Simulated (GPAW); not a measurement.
Runs of GPAW 26.7.0 on W. Symmetry: Fm-3m, No. 225, cubic system. The conventional cell has a = 4.060 Å, b = 4.060 Å, c = 4.060 Å, α = 90.00°, β = 90.00°, γ = 90.00°. Around W (site symmetry m-3m) lie 12 W at 2.87 Å. This isn't the form of W at room conditions, which is bcc.

```tsv
level	potentials or basis	eigensolver	gap on the mesh (eV)	pressure (GPa)	relaxed volume (Å³/atom)
BLYP	PAW data sets generated in the run's folder for this functional, pw	davidson	none	0.0	16.96
r2SCAN+D4	GPAW PAW data sets (gpaw-data 1.2.1), pw	-	none	-0.1	16.16
r2SCAN+D3(BJ)	GPAW PAW data sets (gpaw-data 1.2.1), pw	-	none	-0.2	16.08
RPBE	the program's PAW data sets (release 1.2.1) made for this functional, pw	-	none	0.0	(b)
revPBE	the program's PAW data sets (release 1.2.1) made for this functional, pw	-	none	0.0	16.59
r2SCAN	GPAW PAW data sets (gpaw-data 1.2.1), pw	-	none	-0.1	16.25
LDA	the program's PAW data sets (release 1.2.1) made for this functional, pw	-	none	0.0	(a)
PBEsol	PAW data sets generated in the run's folder for this functional, pw	-	none	0.0	15.98
```

Alike in all rows: task relaxation of cell and atoms; no spin polarisation; cell relaxed; k mesh 11 × 11 × 11; cutoff (eV) 600; smearing fermi-dirac 0.05 eV.

Task: Estimate the missing entries.

Result: (a) 15.67; (b) 16.65.

Caveats: the real-space grid changes only in steps as the cell moves; the PAW data sets were made with another functional, which shifts forces and pressure a little (some runs); pairwise dispersion overbinds metals, which lowers pressure and volume (some runs).

A k mesh can miss the band edges, and the runs leave out spin-orbit coupling on W.

A gap of «none» marks a metal or a gap under the smearing width.

Runs at the PBE level aren't shown here.

Time and hardware: 8 timed runs behind this needed 25 s to 4.4 min of wall time each (median 27 s), on one thread of Arm Neoverse N1 or Arm Neoverse V2. Of these: LDA cell relaxation, 25 s; RPBE cell relaxation, 26 s; BLYP cell relaxation, 27 s; PBEsol cell relaxation, 28 s; r2SCAN+D4 cell relaxation, 3.6 min; r2SCAN cell relaxation, 4.4 min. This isn't a like-for-like benchmark. The hosts were shared with other jobs, which can slow a run.
